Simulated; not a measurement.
BaMg2Sb2 from PBE to PBE0

```
Mg Sb Ba
1.0
     2.36309    4.09299    0.00000
    -2.36309    4.09299    0.00000
     0.00000    0.00000    8.02558
Mg Sb Ba
2 2 1
Direct
  0.33330 0.33340 0.62470
  0.66670 0.66660 0.37530
  0.33330 0.33340 0.26800
  0.66670 0.66660 0.73200
  0.00000 0.00000 0.00000
```

First run. Computed with plane-wave PAW DFT: PBE, 420 eV cutoff, 6×6×3 Γ-centred mesh, gaussian occupations of width 0.174 eV. Spin: none.

Second run. All energies were calculated with an electronic-structure code (PBE0; 420 eV; 6×6×4 Γ-centred mesh; gaussian occupations of width 0.174 eV). Spin: none. Both are single points on the same atoms.

Q: What does the second level change?

A: The two runs give:

| quantity | PBE | PBE0 |
| --- | --- | --- |
| gap over mesh and path (eV) | 0.84 | 1.94 |
| pressure (GPa) | 2.4 | 1.8 |
| formation energy (eV/atom) | -0.778 | -0.958 |
| largest force (eV/Å) | 0.15 | 0.06 |
| Bader charge of Mg (e) | +1.47 | +1.53 |
| Bader charge of Sb (e) | -2.09 | -2.19 |
| Bader charge of Ba (e) | +1.24 | +1.31 |

The gap opens by 1.10 eV, as exact exchange removes part of the self-interaction that lifts the filled states. The second level makes the bonding more ionic: Ba goes from +1.24 to +1.31 e.

Origin of the cell: a database entry at a slightly scaled volume.

Caveats: first run, no spin-orbit coupling, which can shift this gap by tenths of an eV; first run, wide smearing; second run, no spin-orbit coupling, which can shift this gap by tenths of an eV; second run, wide smearing; second run, the SCF threshold is loose for a stress; second run, the exchange threshold is loose for a stress; the cell is not relaxed; each run has its own k mesh, so differences hold the mesh's error too; formation energies are at zero smearing against the elements' usual phases under the same functional, gases as free molecules; pressure is positive in compression.

Timing: of two timed runs behind this (inputs of 5 atoms), the shorter took 50 s of wall time and the longer 9.5 min, on 1 to 2 threads of Arm Neoverse V1 (where recorded). Launch command of the longer: `dft run input.yaml --threads 2 --pin off --max-ram 5120MiB --backend cpu --events-out ev --progress --plain --runs-dir out`. Some hosts were shared, so the times are rough. The program was a development build.
